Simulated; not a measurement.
Set up this calculation, as the native input.

| Property | Result |
| --- | --- |
| Task | band structure |
| Functional | r2SCAN |
| Potentials or basis | built-in PAW |
| Cutoff | 500 eV (not typed: the program's choice for these potentials) |
| k mesh | 7 × 7 × 7 |
| Occupations | fermi-dirac, width 0.05 eV |
| Spin | no spin polarisation |
| Path | [["G", "L", "B1"], ["B", "Z", "G", "X"], ["Q", "F", "P1", "Z"], ["L", "P"]] |
| Points for each segment of the path | 14 |

TlBiSe2:

```xyz
4
Lattice="2.1412 1.2362 7.5850 -2.1412 1.2362 7.5850 0.0000 -2.4724 7.5850" Properties=species:S:1:pos:R:3 pbc="T T T"
Bi    0.0000    0.0000    0.0000
Tl    0.0000    0.0000   11.3775
Se    0.0000    0.0000    5.9435
Se    0.0000    0.0000   16.8114
```

The cell comes from a database or a generator and needn't be the stable form of this composition.

One way to write it, as run:

input.yaml

```yaml
crystal:
  lattice:
    - [2.1411642013, 1.236201728, 7.58498069]
    - [-2.1411642013, 1.236201728, 7.58498069]
    - [0.0, -2.472403456, 7.58498069]
  atoms:
    - { symbol: Bi, position: [0.0, 0.0, 0.0] }
    - { symbol: Tl, position: [0.5, 0.5, 0.5] }
    - { symbol: Se, position: [0.26119637, 0.26119637, 0.26119637] }
    - { symbol: Se, position: [0.73880363, 0.73880363, 0.73880363] }
hamiltonian:
  xc: r2scan
  pseudopotentials: { kind: paw }
kpoints:
  mp_grid: { grid: [7, 7, 7] }
  band_path:
    path:
      - [[0.0, 0.0, 0.0], [0.5, 0.0, 0.0], [0.5, 0.1843750321, -0.1843750321]]
      - [[0.8156249679, 0.5, 0.1843750321], [0.5, 0.5, 0.5], [0.0, 0.0, 0.0], [0.342187516, 0.0, -0.342187516]]
      - [[0.657812484, 0.342187516, 0.0], [0.5, 0.5, 0.0], [0.657812484, 0.657812484, 0.1843750321], [0.5, 0.5, 0.5]]
      - [[0.5, 0.0, 0.0], [0.8156249679, 0.342187516, 0.342187516]]
    npoints: 14
scf:
  occupations: { method: fermi_dirac, width: 0.05 }
  n_extra_bands: 10
output:
  forces: true
  stress: true
  eigenvalues: true
  fatbands: false
```

Potentials or basis: built-in PAW.

Command:

```console
$ dft run input.yaml --threads 2 --pin off --max-ram 5120MiB --backend cpu --events-out ev --progress --plain --runs-dir out
```

Results of the run:

The pressure is 0.0 GPa and the largest force is 0.011 eV/Å. The band gap on the k mesh is 0.44 eV, direct and the band gap along the path is 0.44 eV, direct.

Caveat: spin-orbit coupling is left out, which as a rule narrows the gap of such compounds by several tenths of an eV; the PAW data sets come from PBE, with cores solved anew for the run's functional, which leaves a small shift of forces and pressure.

Wall time 25 s on 2 threads of Arm Neoverse V2 (shared host), peak memory 0.79 GiB.
